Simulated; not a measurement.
The geometry is COD entry 9008815, unchecked; take it as a test cell.

LiAg: DFT, LDA, all-electron LAPW, scalar-relativistic.

Command: `dft run input.yaml --threads 1 --pin off --max-ram 3072MiB --backend cpu --events-out ev --progress --plain --runs-dir out` The run took 18 s on 1 thread of Arm Neoverse V2 (shared host), peak memory 0.34 GiB.

```yaml
crystal:
  lattice:
    - [3.168, 0.0, 0.0]
    - [0.0, 3.168, 0.0]
    - [0.0, 0.0, 3.168]
  atoms:
    - { symbol: Li, position: [0.0, 0.0, 0.0] }
    - { symbol: Ag, position: [0.5, 0.5, 0.5] }
kpoints:
  mp_grid: { grid: [13, 13, 13] }
  band_path:
    path:
      - [0.0, 0.0, 0.0]
      - [0.0, 0.5, 0.0]
      - [0.5, 0.5, 0.0]
      - [0.0, 0.0, 0.0]
      - [0.5, 0.5, 0.5]
      - [0.0, 0.5, 0.0]
      - [0.5, 0.5, 0.5]
      - [0.5, 0.5, 0.0]
    npoints: 14
scf:
  occupations: { method: fermi_dirac, width: 0.05 }
hamiltonian:
  xc: lda
  pseudopotentials: { kind: all_electron, lapw: { basis_error: 0.0005 } }
output:
  forces: true
  stress: true
  eigenvalues: true
  fatbands: true
  populations: true
  dos: { projected: true, de: 0.2, e_range: [-14, 8] }
```

Output:

```
Li: projections on atomic orbitals take those of the free atom 1s2 2s1, of charge +0.00 (hamiltonian.pseudopotentials.projection_atoms)
Ag: projections on atomic orbitals take those of the free atom 1s2 2s2 2p6 3s2 3p6 3d10 4s2 4p6 4d10 5s1, of charge +0.00 (hamiltonian.pseudopotentials.projection_atoms)
LAPW: plane waves up to 7.402 Å⁻¹, error target 5.0e-4 eV per atom; small_component_spin mean_spin; Li in spheres of 1.160 Å, 3 of its electrons in bands, Dirac shells []; Ag in spheres of 1.584 Å, 19 of its electrons in bands, Dirac shells []
Engine: dft
Pseudopotentials: kind: all_electron
Pseudopotential: Li, LAPW, valence charge 3, Koelling and Harmon's equation, gaussian nucleus
Pseudopotential: Ag, LAPW, valence charge 19, Koelling and Harmon's equation, gaussian nucleus
Functional definition: SPW92
  exchange = slater_x
  correlation = pw_c
Crystal: 2 atoms, lattice volume = 31.795 Å³
Basis set: ecut = 208.7376936766384 eV, 203 PW (Γ), exchange–correlation at level 2
Bands: 15, of which v1, the nominal top of the filled ones, is band 11 counted from 1 (10 counted from 0)
Symmetry: 48 space group operations
Space group: Pm-3m (ITA 221), of the structure as read, at distance tolerance 3.2e-5 Å
k-points: 84 of 2197
Non-local potential: Li, projectors of the file, none
Non-local potential: Ag, projectors of the file, none
Initial density: superposition of atomic densities (chi_scale 0.1, normalization cell, long waves kept (reshape's long-wave potential 0.00 eV rms))
Initial wavefunctions: plane waves of lowest kinetic energy (no species holds an atomic orbital)
Functional: x = slater, c = lda
iter 1 solved again at ethr=7.06e-4 eV; its pass at ethr=1.00e-1 eV (dr2=1.55e-1 eV) is discarded
SCF iter   1: F=—  HF=-144726.686594 eV  |F-HF|=—  |Δ(HF+E_count)|=         —  Δρ=1.90e-2  dr2=1.56e-1  ethr=7.06e-4  ⟨swp⟩=2.8  Hψ=8666  notcnv=0
preconditioner: auto → none  [metal: Δε(μ)=0.098 eV  Ē_g=9.715 eV  σ=0.050 eV  W_gap=0.45  n_scr=6 (ndim 8)  ℏωp=22.8 eV  f_vac=0.000  D(μ)=0.57/eV (n_scr^D=0)  sad-step TF]
iter 2 solved again at ethr=4.08e-5 eV; its pass at ethr=7.06e-4 eV (dr2=8.98e-3 eV) is discarded
SCF iter   2: F=—  HF=-144726.381846 eV  |F-HF|=—  |Δ(HF+E_count)|=   3.05e-1  Δρ=4.90e-3  dr2=8.98e-3  ethr=4.08e-5  ⟨swp⟩=2.0  Hψ=6908  notcnv=0
SCF iter   3: F=—  HF=-144726.069826 eV  |F-HF|=—  |Δ(HF+E_count)|=   3.12e-1  Δρ=1.61e-3  dr2=8.20e-4  ethr=4.08e-5  ⟨swp⟩=3.0  Hψ=4292  notcnv=0
SCF iter   4: F=—  HF=-144726.065983 eV  |F-HF|=—  |Δ(HF+E_count)|=   3.84e-3  Δρ=7.17e-4  dr2=1.61e-4  ethr=3.73e-6  ⟨swp⟩=2.0  Hψ=3456  notcnv=0
SCF iter   5: F=—  HF=-144726.065623 eV  |F-HF|=—  |Δ(HF+E_count)|=   3.60e-4  Δρ=1.29e-4  dr2=8.62e-6  ethr=7.31e-7  ⟨swp⟩=2.5  Hψ=3511  notcnv=0
SCF iter   6: F=—  HF=-144726.065599 eV  |F-HF|=—  |Δ(HF+E_count)|=   2.34e-5  Δρ=4.99e-5  dr2=1.34e-6  ethr=3.92e-8  ⟨swp⟩=2.0  Hψ=3456  notcnv=0
SCF iter   7: F=—  HF=-144726.065596 eV  |F-HF|=—  |Δ(HF+E_count)|=   3.51e-6  Δρ=7.14e-6  dr2=2.71e-8  ethr=6.08e-9  ⟨swp⟩=2.1  Hψ=3461  notcnv=0
SCF iter   8: F=-144726.065596 eV  HF=-144726.065596 eV  |F-HF|=9.31e-10  |Δ(HF+E_count)|=   5.37e-8  Δρ=5.34e-7  dr2=1.39e-10  ethr=1.23e-10  ⟨swp⟩=2.2  Hψ=3473  notcnv=0
SCF 1 converged in 8 iterations: F = -144726.065596 eV  dr2 = 1.39e-10
NSCF: frozen V_eff on 99 k-points
SCF converged after 8 iterations
Free energy (F): -144726.065596 eV
Harris-Foulkes:  -144726.065596 eV  (|F-HF|=9.31e-10)
Internal energy: -144726.060889 eV  (E = F + TS)
E sigma→0 (E₀):  -144726.063242 eV
Entropy (-TS):   -0.004707 eV (-2.353 meV/atom)
Fermi energy:    10.598531 eV
--- Per-component energies (eV) ---
  E_band       = -422.612826
  E_kinetic    = 151264.665042
  E_xc         = -3979.616351
  E_electrostatic = -292011.109580  (all electrons and nuclei)
  E_smearing   = -0.004707  (= −TS)
  E_closure    = 0.000000  (closes the sum)
  E_atoms      = -144719.855291  (free atoms, spherical and without spin; not in F)
  Σ components = -144726.065596   (vs F -144726.065596, Δ=0.00e0)
  Basis errors (estimates in eV, not in F): energy 6.1e-5 per atom: plane waves 5.6e-5 (4.1e-5 summed), levels above the bands 1.6e-59, relativity 5.6e-10, radial functions 5.3e-6, core shells 3.2e-8; eigenvalues (radial functions only) 3.9e-6; not estimated: angular momenta, meshes, grids; target (lapw.basis_error) 5.0e-4; muffin-tin radii Li 1.160 Å, Ag 1.584 Å
--- Forces (eV/Å), atoms counted from 1 ---
  atom   1  Li    -0.00000000     0.00000000     0.00000000
  atom   2  Ag     0.00000000    -0.00000000     0.00000000
  max |Σ_I F_I| component: 3.26e-31 eV/Å
--- Stress (GPa, compression-positive) ---
       -5.162772       0.000000      -0.000000
        0.000000      -5.162772       0.000000
       -0.000000       0.000000      -5.162772
  P = ⅓ Tr σ = -5.1628 GPa (-51.628 kbar)
--- Band table (eV; the first three rows and the last of 84) ---
  k-point 0: bands = ["-81.2720", "-44.8006", "-44.8006", "-44.8006", "-34.1714", "4.4934", "5.3179", "5.3179", "6.7255", "6.7255", "6.7255", "17.3435", "17.3435", "17.3435", "22.2679"]
  k-point 1: bands = ["-81.2719", "-44.8023", "-44.8005", "-44.8005", "-34.1711", "4.5724", "5.3276", "5.3605", "6.6921", "6.6921", "6.7283", "16.7369", "17.4776", "17.4776", "22.2623"]
  k-point 2: bands = ["-81.2717", "-44.8068", "-44.8002", "-44.8002", "-34.1701", "4.7690", "5.3548", "5.5235", "6.6016", "6.6016", "6.7361", "15.4383", "17.8704", "17.8704", "22.2457"]
  k-point 83: bands = ["-81.2678", "-44.8238", "-44.8238", "-44.8238", "-34.1562", "5.3338", "5.3385", "5.3385", "7.1822", "7.1822", "14.0032", "14.7946", "14.7946", "17.1030", "17.1030"]
--- Löwdin populations: 2 sites ---
  site symbol       q [e]
     0     Li      2.7556
     1     Ag     47.0734
  spilling = 0.003421 (of n_electrons = 50.000000)
```

populations.tsv:

```
# site	symbol	l	j	q
# orbitals = lowdin
# n_electrons = 50.000000
# spilling = 0.003421
# projection_atom_Li: 1s2 2s1
# projection_atom_Ag: 1s2 2s2 2p6 3s2 3p6 3d10 4s2 4p6 4d10 5s1
0	Li	0_1S	-	1.991320
0	Li	0_2S	-	0.764254
1	Ag	0_1S	-	1.999997
1	Ag	0_2S	-	1.999910
1	Ag	0_3S	-	1.998561
1	Ag	0_4S	-	1.979958
1	Ag	0_5S	-	1.197332
1	Ag	1_2P	-	5.999999
1	Ag	1_3P	-	5.999962
1	Ag	1_4P	-	5.997269
1	Ag	2_3D	-	9.999983
1	Ag	2_4D	-	9.900384
```
